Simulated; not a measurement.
MgTe:

```
Te Mg
1.0
     4.52000    0.00000    0.00000
    -2.26000    3.91443    0.00000
     0.00000    0.00000    7.33000
Te Mg
2 2
Direct
  0.66667 0.33333 0.88500
  0.33333 0.66667 0.38500
  0.66667 0.33333 0.50000
  0.33333 0.66667 0.00000
```

Base run:

```yaml
Program: an electronic-structure code
Functional: BLYP
Potentials_or_basis: built-in PAW
Cutoff: "420 eV (not typed: the program's choice for these potentials)"
k_mesh: 7 × 7 × 4
Occupations: fermi-dirac, width 0.05 eV
Spin: no spin polarisation
```

Its results: band gap on the k mesh 2.65 eV, direct; pressure 3.7 GPa; largest force 0.243 eV/Å.

Question: The run is repeated on the same cell with these changes: functional from BLYP to revPBE. What comes out?

Answer: Band gap on the k mesh 2.71 eV, direct; pressure 3.4 GPa; largest force 0.236 eV/Å.

Caveats: spin-orbit coupling is left out, which moves the levels of the heavy elements; the PAW data sets come from PBE, with cores solved anew for the run's functional, which leaves a small shift of forces and pressure.

Wall-clock times with 4 atoms in the input: BLYP band structure, 24 s; revPBE band structure, 35 s. They ran on one thread of Intel Xeon at 2.3 GHz. Each time covers all that its run computed. The hosts were shared, and the program was a development build.
